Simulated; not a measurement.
The system is Te.

```
Te
1.0
     2.30590    1.33131    1.69095
    -2.30590    1.33131    1.69095
     0.00000   -2.66263    1.69095
Te
1
Direct
  0.50000 0.50000 0.50000
```

This isn't the form of Te at room conditions, which is trigonal, of chains.

| Property | Result |
| --- | --- |
| Program | unnamed code |
| Task | relaxation of cell and atoms |
| Functional | BLYP |
| Potentials or basis | built-in PAW |
| Cutoff | 420 eV (not typed: the program's choice for these potentials) |
| k mesh | 9 × 9 × 9 |
| Occupations | fermi-dirac, width 0.05 eV |
| Spin | no spin polarisation |

At the start: volume 31.15 Å³/atom.

Problem. Where does the relaxation end?

Solution. It ends after 9 steps and the volume is 35.87 Å³/atom (+15.2 %); space group Pm-3m (No. 221, to 0.05 Å).

The path:
```csv
step,energy change (eV),largest force (eV/Å),volume (Å³)
1,0.0000,0.0000,31.15
2,-0.0883,0.0000,35.42
3,-0.0924,0.0000,35.72
4,-0.0967,0.0000,36.03
5,-0.0970,0.0000,35.93
6,-0.0970,0.0000,35.86
7,-0.0979,0.0000,35.86
8,-0.0979,0.0000,35.87
9,-0.0980,0.0000,35.87
```

Final structure:
```cif
data_structure
_symmetry_space_group_name_H-M 'P 1'
_symmetry_Int_Tables_number 1
_cell_length_a 3.2978
_cell_length_b 3.2978
_cell_length_c 3.2978
_cell_angle_alpha 90.069
_cell_angle_beta 90.069
_cell_angle_gamma 90.069
_cell_volume 35.87
loop_
_atom_site_label
_atom_site_type_symbol
_atom_site_fract_x
_atom_site_fract_y
_atom_site_fract_z
_atom_site_occupancy
Te1 Te 0.50000 0.50000 0.50000 1
```

Caveat: the volume moved by over 15 %; the plane-wave basis is chosen anew once the cell has moved, so the energies of steps on either side of that aren't comparable; the PAW data sets come from PBE, with cores solved anew for the run's functional, which leaves a small shift of forces and pressure.

Run time: the BLYP cell relaxation behind this needed 11 s of wall time on 2 threads of Arm Neoverse V1, with a peak memory of 0.33 GiB. The command was `dft run input.yaml --threads 2 --pin off --max-ram 5632MiB --backend cpu --events-out ev --progress --plain --runs-dir out`. The host was shared with other jobs. The program was a development build.
